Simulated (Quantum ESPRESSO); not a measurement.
# BAs (P1) in Quantum ESPRESSO: reference runs

Reference runs on BAs: the cell as given.

All numbers are computed with Quantum ESPRESSO 7.5; they aren't measurements. Logs are shortened: lines on timing, memory, paths and dates and some standing lists are left out, and cuts for length are marked.

## 1. Starting point

The typed cell holds 2 atoms: a = 3.489 Å, b = 3.414 Å, c = 3.316 Å, α = 59.86°, β = 56.62°, γ = 54.93°.

## 2. Single point, PBE

pw.in

```
&CONTROL
  calculation = 'scf'
  prefix = 'pwscf'
  outdir = './tmp'
  pseudo_dir = './pseudo'
  tprnfor = .true.
  tstress = .true.
  disk_io = 'nowf'
/
&SYSTEM
  ibrav = 0
  nat = 2
  ntyp = 2
  ecutwfc = 55
  ecutrho = 440
  nbnd = 9
  occupations = 'smearing'
  smearing = 'fd'
  degauss = 0.00367493
/
&ELECTRONS
  conv_thr = 4d-10
  electron_maxstep = 120
  mixing_beta = 0.5
/
ATOMIC_SPECIES
B     10.8100 b_pbe_v1.4.uspp.F.UPF
As    74.9216 As.pbe-n-rrkjus_psl.0.2.UPF
CELL_PARAMETERS angstrom
   0.1101138900    2.4164211600    2.5149654300
   2.2863706500    0.0913426500    2.5337366700
   2.2675759600    2.4163977200    0.1101373300
ATOMIC_POSITIONS crystal
B      0.0160052000    0.9842812400    0.9812107100
As     0.7339948000    0.7657187600    0.7687892900
K_POINTS automatic
10 10 10 0 0 0
```

Potentials or basis: SSSP 1.3 efficiency PBE.

Run with:

```
> OMP_NUM_THREADS=1 pw.x -in pw.in > pw.out
```

pw.out:

```text
This program is part of the open-source Quantum ESPRESSO suite
     for quantum simulation of materials; please cite
         "P. Giannozzi et al., J. Phys.:Condens. Matter 21 395502 (2009);
         "P. Giannozzi et al., J. Phys.:Condens. Matter 29 465901 (2017);
         "P. Giannozzi et al., J. Chem. Phys. 152 154105 (2020);
     in publications or presentations arising from this work. More details at

     G-vector sticks info
     --------------------
     sticks:   dense  smooth     PW     G-vecs:    dense   smooth      PW
     Sum        1223     613    199                27305     9653    1863

     Using Slab Decomposition

     bravais-lattice index     =            0
     lattice parameter (alat)  =       6.5941  a.u.
     unit-cell volume          =     175.2918 (a.u.)^3
     number of atoms/cell      =            2
     number of atomic types    =            2
     number of electrons       =         8.00
     number of Kohn-Sham states=            9
     kinetic-energy cutoff     =      55.0000  Ry
     charge density cutoff     =     440.0000  Ry
     scf convergence threshold =      4.0E-10
     mixing beta               =       0.5000
     number of iterations used =            8  plain     mixing
     Exchange-correlation= PBE
                           (   1   4   3   4   0   0   0)

     celldm(1)=   6.594106  celldm(2)=   0.000000  celldm(3)=   0.000000
     celldm(4)=   0.000000  celldm(5)=   0.000000  celldm(6)=   0.000000

     crystal axes: (cart. coord. in units of alat)
               a(1) = (   0.031556   0.692493   0.720734 )
               a(2) = (   0.655224   0.026177   0.726113 )
               a(3) = (   0.649837   0.692487   0.031563 )

     reciprocal axes: (cart. coord. in units 2 pi/alat)
               b(1) = ( -0.821122  0.737991  0.714352 )
               b(2) = (  0.780628 -0.764472  0.700339 )
               b(3) = (  0.791622  0.734971 -0.740832 )

     PseudoPot. # 1 for B  read from file:
     b_pbe_v1.4.uspp.F.UPF
     Pseudo is Ultrasoft + core correction, Zval =  3.0
     Generated by new atomic code, or converted to UPF format
     Using radial grid of  781 points,  4 beta functions with:
                l(1) =   0
                l(2) =   0
                l(3) =   1
                l(4) =   1
     Q(r) pseudized with  8 coefficients,  rinner =    1.100   1.100   1.100

     PseudoPot. # 2 for As read from file:
     As.pbe-n-rrkjus_psl.0.2.UPF
     Pseudo is Ultrasoft + core correction, Zval =  5.0
     Generated using "atomic" code by A. Dal Corso  v.5.0.99 svn rev. 10869
     Using radial grid of 1209 points,  4 beta functions with:
                l(1) =   0
                l(2) =   0
                l(3) =   1
                l(4) =   1
     Q(r) pseudized with 0 coefficients

     atomic species   valence    mass     pseudopotential
     B                 3.00    10.81000     B ( 1.00)
     As                5.00    74.92160     As( 1.00)

     No symmetry found

   Cartesian axes

     site n.     atom                  positions (alat units)
         1        B      tau(   1) = (   1.2830569   0.7163240   0.7572051  )
         2        As     tau(   2) = (   1.0244672   1.0607067   1.1092787  )

     number of k points=   504  Fermi-Dirac smearing, width (Ry)=  0.0037

     Number of k-points >= 100: set verbosity='high' to print them.

     Dense  grid:    27305 G-vectors     FFT dimensions: (  45,  45,  45)

     Smooth grid:     9653 G-vectors     FFT dimensions: (  32,  32,  30)

     Initial potential from superposition of free atoms

     starting charge       7.9995, renormalised to       8.0000
     Starting wfcs are    8 randomized atomic wfcs +    1 random wfcs

     Self-consistent Calculation

     iteration #  1     ecut=    55.00 Ry     beta= 0.50
     Davidson diagonalization with overlap
     ethr =  1.00E-02,  avg # of iterations =  5.2

     total energy              =     -24.53347640 Ry
     estimated scf accuracy    <       0.16727023 Ry

     iteration #  2     ecut=    55.00 Ry     beta= 0.50
     Davidson diagonalization with overlap
     ethr =  2.09E-03,  avg # of iterations =  1.0

     total energy              =     -24.56438081 Ry
     estimated scf accuracy    <       0.01071884 Ry

     iteration #  3     ecut=    55.00 Ry     beta= 0.50
     Davidson diagonalization with overlap
     ethr =  1.34E-04,  avg # of iterations =  2.2

     total energy              =     -24.56515861 Ry
     estimated scf accuracy    <       0.00169311 Ry

     iteration #  4     ecut=    55.00 Ry     beta= 0.50
     Davidson diagonalization with overlap
     ethr =  2.12E-05,  avg # of iterations =  2.3

     total energy              =     -24.56525617 Ry
     estimated scf accuracy    <       0.00002896 Ry

     iteration #  5     ecut=    55.00 Ry     beta= 0.50
     Davidson diagonalization with overlap
     ethr =  3.62E-07,  avg # of iterations =  3.4

     total energy              =     -24.56526419 Ry
     estimated scf accuracy    <       0.00000371 Ry

     iteration #  6     ecut=    55.00 Ry     beta= 0.50
     Davidson diagonalization with overlap
     ethr =  4.64E-08,  avg # of iterations =  1.1

     total energy              =     -24.56526475 Ry
     estimated scf accuracy    <       0.00000007 Ry

     iteration #  7     ecut=    55.00 Ry     beta= 0.50
     Davidson diagonalization with overlap
     ethr =  9.22E-10,  avg # of iterations =  2.3

     total energy              =     -24.56526477 Ry
     estimated scf accuracy    <          8.3E-09 Ry

     iteration #  8     ecut=    55.00 Ry     beta= 0.50
     Davidson diagonalization with overlap
     ethr =  1.03E-10,  avg # of iterations =  1.7

     total energy              =     -24.56526477 Ry
     estimated scf accuracy    <          6.0E-10 Ry

     iteration #  9     ecut=    55.00 Ry     beta= 0.50
     Davidson diagonalization with overlap
     ethr =  7.52E-12,  avg # of iterations =  2.0

     End of self-consistent calculation

     Number of k-points >= 100: set verbosity='high' to print the bands.

     the Fermi energy is     9.6472 ev

!    total energy              =     -24.56526477 Ry
     estimated scf accuracy    <          3.1E-11 Ry
     smearing contrib. (-TS)   =      -0.00006827 Ry
     internal energy E=F+TS    =     -24.56519650 Ry

     The total energy is F=E-TS. E is the sum of the following terms:
     one-electron contribution =       6.83777739 Ry
     hartree contribution      =       1.15982954 Ry
     xc contribution           =     -12.28097430 Ry
     ewald contribution        =     -20.28182914 Ry

     convergence has been achieved in   9 iterations

     Forces acting on atoms (cartesian axes, Ry/au):

     atom    1 type  1   force =     0.08857823   -0.01395846   -0.01844454
     atom    2 type  2   force =    -0.08857823    0.01395846    0.01844454

     Total force =     0.129469     Total SCF correction =     0.000001

     Computing stress (Cartesian axis) and pressure

          total   stress  (Ry/bohr**3)                   (kbar)     P=      116.34
   0.00132381  -0.00063389  -0.00072789          194.74      -93.25     -107.08
  -0.00063389   0.00088093   0.00027370          -93.25      129.59       40.26
  -0.00072789   0.00027370   0.00016787         -107.08       40.26       24.69

=------------------------------------------------------------------------------=
   JOB DONE.
=------------------------------------------------------------------------------=
```

It took 48 s on 1 thread of Intel Xeon Platinum 8488C (Sapphire Rapids), shared host; peak memory 0.14 GiB.

Results:

* Free energy: -334.2275 eV
* Pressure: 11.6 GPa
* Largest force: 2.354 eV/Å
* Band gap on the k mesh: none (metal or under the smearing width)

Forces on the atoms (eV/Å):
```
B    2.277 -0.359 -0.474
As  -2.277  0.359  0.474
```

Stress tensor (GPa, compression positive):
```
 19.47  -9.32 -10.71
 -9.32  12.96   4.03
-10.71   4.03   2.47
```

Caveat: forces of over 1 eV/Å show positions far from the minimum, so gaps and moduli don't describe the material at rest.
